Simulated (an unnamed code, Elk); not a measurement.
# Core levels of Ba

```xyz
1
Lattice="-2.5000 2.5000 2.5000 2.5000 -2.5000 2.5000 2.5000 2.5000 -2.5000" Properties=species:S:1:pos:R:3 pbc="T T T"
Ba    0.0000    0.0000    0.0000
```

The cell is a measured one (Crystallography Open Database entry 9008528); the temperature and pressure of the measurement aren't taken into account, and nothing was relaxed.

These are results of Elk 11.2.3 with local patches, DFT, PBE, all-electron APW+lo, Dirac cores, scalar-relativistic bands, not measurements.

The runs use a Γ-centred 9×9×9 k mesh, Fermi–Dirac smearing of 0.0544 eV, R·Kmax = 8 on the mean sphere radius, lmax = 10, no spin polarisation; Elk's stock basis has no local orbital for empty d or f shells, so empty levels can lie too high; the unnamed code's LAPW agrees with Elk's plain run of this crystal in finding no gap (where the two part, Elk's levels and gaps are left out).

Levels are Kohn–Sham eigenvalues in eV below the Fermi level. Cores are solved by the Dirac equation on point nuclei, without Breit or QED terms; the bands are scalar-relativistic. These are initial-state values: measured binding energies are usually larger (except deep s levels of the heaviest atoms), while splittings and shifts carry over better.

(1) List the core levels of Ba.

(2) What are the spin–orbit splittings of the core shells of Ba?

Shifts from these values (positive: deeper below the Fermi level) under changes of the run:

```tsv
change	Ba 1s (eV)	Ba 4p3/2 (eV)
volume scaled by 1.03	+0.06	+0.06
functional PBEsol	-17.56	?
functional LDA	?	-0.49
volume scaled by 0.97	-0.06	-0.06
```

(3) Give the missing entry: row "functional LDA", column "Ba 1s (eV)".

(4) Give the missing entry: row "functional PBEsol", column "Ba 4p3/2 (eV)".

Answers

(1) 1s 37225.7, 2s 5877.8, 2p1/2 5536.2, 2p3/2 5154.4, 3s 1236.99, 3p1/2 1093.69, 3p3/2 1019.90, 3d3/2 768.63, 3d5/2 752.89, 4s 238.81, 4p1/2 186.73, 4p3/2 171.35.

(2) 2p 381.8 eV, 3p 73.8 eV, 3d 15.7 eV, 4p 15.4 eV.

(3) -39.51.

(4) -0.26.

Wall time of the runs: unnamed code, 7.7 s. They ran on one thread of Arm Neoverse N1 or Arm Neoverse V1 (where recorded). The times give a sense of scale. Some hosts were shared, so the times are rough. The unnamed code was a development build.
